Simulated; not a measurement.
**A vibration from a frozen displacement in W$_{3}$N$_{4}$**

Method: DFT PBEsol, scalar-relativistic, plane waves, PAW. Cutoff 420 eV, Γ-centred 10×10×10 k-points, Gaussian smearing of 0.15 eV. Spin–orbit coupling is left out, which matters for the heavy elements here. No spin polarisation. Energies are free energies at this smearing, counted from the undisturbed cell; pressure is positive in compression.

Reference structure (relaxed at this level; with this scan's settings it stands at -0.2 GPa; it needn't be the usual structure):

```yaml
crystal:
  lattice:
    - [4.17987, 0.00000, 0.00000]
    - [0.00000, 4.17987, 0.00000]
    - [0.00000, 0.00000, 4.17987]
  atoms:
    - { symbol: W, position: [0.50000, 0.50000, 0.00000] }
    - { symbol: W, position: [0.00000, 0.50000, 0.50000] }
    - { symbol: W, position: [0.50000, 0.00000, 0.50000] }
    - { symbol: N, position: [0.50000, 0.50000, 0.50000] }
    - { symbol: N, position: [0.50000, 0.00000, 0.00000] }
    - { symbol: N, position: [0.00000, 0.50000, 0.00000] }
    - { symbol: N, position: [0.00000, 0.00000, 0.50000] }
```

Atom 4 (N) is moved by x along the Cartesian unit vector (0.000, 0.000, 1.000); the cell and all other atoms stay fixed. The cell's volume is 73.03 Å³; the moved atoms weigh 14.007 u together and the others 593.541 u. Some rows repeat others by symmetry and weren't run.

| x (Å) | ΔE (meV/cell) | total force on the moved atoms along the move (eV/Å) | pressure (GPa) |
| --- | --- | --- | --- |
| -0.1000 | 25.47 | 0.5854 | 0.4373 |
| -0.0900 | 20.05 | 0.4990 | 0.3172 |
| -0.0800 | 15.45 | 0.4229 | 0.2100 |
| -0.0700 | 11.57 | 0.3548 | 0.1157 |
| -0.0600 | 8.33 | 0.2934 | 0.0345 |
| -0.0500 | 5.69 | 0.2372 | -0.0340 |
| -0.0400 | 3.58 | 0.1846 | -0.0897 |
| -0.0300 | 1.98 | 0.1350 | -0.1327 |
| -0.0200 | 0.87 | 0.0880 | -0.1632 |
| 0.0000 | 0.00 | 0.0000 | -0.1874 |
| 0.0200 | 0.87 | -0.0880 | -0.1632 |
| 0.0300 | 1.98 | -0.1350 | -0.1327 |
| 0.0400 | 3.58 | -0.1846 | -0.0897 |
| 0.0500 | 5.69 | -0.2372 | -0.0340 |
| 0.0600 | 8.33 | -0.2934 | 0.0345 |
| 0.0700 | 11.57 | -0.3548 | 0.1157 |
| 0.0800 | 15.45 | -0.4229 | 0.2100 |
| 0.0900 | 20.05 | -0.4990 | 0.3172 |
| 0.1000 | 25.47 | -0.5854 | 0.4373 |

What frequency belongs to this motion?

The force constant is k = −dF/dx = 4.400 eV/Å², from the parabola through x = -0.0200, 0 and 0.0200. In every cell the moved atoms swing against the rest, so the mass is μ = m₁m₂/(m₁ + m₂) = 13.684 u, and ν̃ = 521.5 cm⁻¹ × √(|k|/μ) = 296 cm⁻¹. The pattern needn't be a normal mode: ν̃² is then a weighted mean of the squared nonzero frequencies at the zone centre of this cell, so it lies between the lowest and the highest of them.

How far does the harmonic law reach?

At x = -0.100 Å, kx²/2 = 22.00 meV against the computed 25.47 meV (+15.8 %): the well stiffens in this direction at large amplitude.

In a metal these slopes depend on the k mesh and the smearing.

Cost: 10 runs of about 3.9 core-minutes in all, on Intel Xeon Processor @ 2.70GHz (shared hosts).